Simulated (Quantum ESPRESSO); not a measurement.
Set up this calculation in Quantum ESPRESSO 7.5, as the native input.

```yaml
Task: single point
Functional: PBE
Potentials_or_basis: SSSP 1.3 efficiency PBE
Cutoff: 748 eV
Density_cutoff: 5987 eV
k_mesh: 7 × 7 × 3
Occupations: fermi-dirac, width 0.05 eV
Spin: no spin polarisation
Mixing_beta: 0.5
Most_SCF_iterations: 120
SCF_threshold: 1.2e-09 Ry
```

Crystal: ZrGeSb.

```
CELL_PARAMETERS angstrom
3.82163 0.00000 0.00000
0.00000 3.82163 0.00000
0.00000 0.00000 8.71515
ATOMIC_POSITIONS crystal
Sb 0.99416 0.50523 0.38332
Sb 0.49821 0.99410 0.61178
Zr 0.99959 0.50135 0.75162
Zr 0.49429 0.01160 0.24534
Ge 0.99451 0.99275 0.99634
Ge 0.48855 0.49828 0.00084
```

The cell comes from a database or a generator and needn't be the stable form of this composition.

The cell isn't the ideal one: atoms moved at random, drawn with an rms of 0.05 Å.

The input as run:

pw.in

```
&CONTROL
  calculation = 'scf'
  prefix = 'pwscf'
  outdir = './tmp'
  pseudo_dir = './pseudo'
  tprnfor = .true.
  tstress = .true.
  disk_io = 'nowf'
/
&SYSTEM
  ibrav = 0
  nat = 6
  ntyp = 3
  ecutwfc = 55
  ecutrho = 440
  nbnd = 54
  occupations = 'smearing'
  smearing = 'fd'
  degauss = 0.00367493
/
&ELECTRONS
  conv_thr = 1.2d-09
  electron_maxstep = 120
  mixing_beta = 0.5
/
ATOMIC_SPECIES
Sb   121.7600 sb_pbe_v1.4.uspp.F.UPF
Zr    91.2240 Zr_pbe_v1.uspp.F.UPF
Ge    72.6300 ge_pbe_v1.4.uspp.F.UPF
CELL_PARAMETERS angstrom
   3.8216288300    0.0000000000    0.0000000000
   0.0000000000    3.8216288300    0.0000000000
   0.0000000000    0.0000000000    8.7151509300
ATOMIC_POSITIONS crystal
Sb    -0.0058430000    0.5052320000    0.3833210000
Sb     0.4982090000   -0.0059040000    0.6117790000
Zr    -0.0004090000    0.5013530000    0.7516240000
Zr     0.4942950000    0.0116010000    0.2453430000
Ge    -0.0054900000   -0.0072530000   -0.0036580000
Ge     0.4885540000    0.4982850000    0.0008420000
K_POINTS automatic
7 7 3 0 0 0
```

Potentials or basis: SSSP 1.3 efficiency PBE.

The run is started by

```sh
$ OMP_NUM_THREADS=1 pw.x -in pw.in > pw.out
```

Results of the run:

```json
{
 "Pressure": "1.2 GPa",
 "Largest force": "0.479 eV/Å",
 "Band gap on the k mesh": "none (metal or under the smearing width)"
}
```

Wall time 11 min on 1 thread of Arm Neoverse V1 (shared host), peak memory 0.86 GiB.
